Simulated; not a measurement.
**ZrS2: squeezing one contact**

The task here is to estimate one member of a computed series from the others.

Computed with an electronic-structure code (DFT, PBE, PAW with the program's default frozen-core files, scalar-relativistic, unless a step's input says otherwise).

### The structure to begin with

It takes space group P-3m1 (No. 164, trigonal). The conventional cell has a = 3.691 Å, b = 3.691 Å, c = 6.041 Å, α = 90.00°, β = 90.00°, γ = 120.00°. Zr (site symmetry -3m) is surrounded by 6 S at 2.57 Å. S (site symmetry 3m) has 3 Zr at 2.57 Å as nearest neighbours.

Structure file:

```xyz
3
Lattice="3.6914 0.0000 0.0000 -1.8457 3.1968 0.0000 0.0000 0.0000 6.0411" Properties=species:S:1:pos:R:3 pbc="T T T"
Zr    0.0000    0.0000    0.0000
S     1.8457    1.0656    4.6038
S     0.0000    2.1312    1.4372
```

Atoms are numbered in the order of the input: Zr1, S2, S3.

Set-up of the first run:

input.yaml

```yaml
crystal:
  lattice:
    - [3.6913825498, 0.0, 0.0]
    - [-1.8456912749, 3.1968310632, 0.0]
    - [0.0, 0.0, 6.04107701]
  atoms:
    - { symbol: Zr, position: [0.0, 0.0, 0.0] }
    - { symbol: S, position: [0.6666666667, 0.3333333333, 0.76209003] }
    - { symbol: S, position: [0.3333333333, 0.6666666667, 0.23790997] }
kpoints:
  mp_grid: { grid: [7, 7, 4] }
scf:
  occupations: { method: fermi_dirac, width: 0.03 }
hamiltonian:
  xc: pbe
  pseudopotentials: { kind: paw }
output:
  forces: true
  stress: true
  eigenvalues: true
  efg: { contact_densities: true }
  populations: true
```

Launch:

```
$ dft run input.yaml --threads 1 --pin off --max-ram 3072MiB --backend cpu --events-out ev --progress --plain --runs-dir out
```

Steps of the session up to this table: Shortest bond scaled by 1, PAW; Shortest bond scaled by 1.1, PAW; Shortest bond scaled by 0.88, PAW; Shortest bond scaled by 0.76, PAW; Shortest bond scaled by 0.7, PAW; Shortest bond scaled by 0.7, PAW (cutoff 800 eV).

One of the session's tables, all rows but one given; the rest of the session is left out.

| method | length (Å) | F from the given length (eV/cell) | force along the bond (eV/Å) | pressure (GPa) | gap on the k mesh (eV) | largest force (eV/Å) |
| --- | --- | --- | --- | --- | --- | --- |
| PAW | 1.799 | 5.658 | 25.323 | 33.50 | 0.56 | 25.514 |
| PAW | 1.954 | 2.711 | 13.875 | 19.68 | 0.77 | 14.039 |
| PAW | 2.262 | ? | ? | ? | ? | ? |
| PAW | 2.571 | 0.000 | 0.012 | 0.50 | 1.09 | 0.042 |
| PAW | 2.828 | 0.117 | -0.874 | -0.33 | 1.07 | 1.439 |
| PAW (cutoff 800 eV) | 1.799 | – | 25.316 | 33.49 | 0.56 | 25.507 |

Estimate the missing values for PAW, 2.262.

As computed: F from the given length (eV/cell): 0.380; force along the bond (eV/Å): 3.167; pressure (GPa): 5.26; gap on the k mesh (eV): 1.05; largest force (eV/Å): 3.318.

Caveats from the session: Warnings in the runs' records: gradients without spin orbit.

Time and hardware: 6 timed runs behind this (inputs of 3 atoms) took 3.8 to 19 s of wall time each (median 11 s), on one thread of Arm Neoverse V1. The hosts were shared with other jobs. The program was a development build.
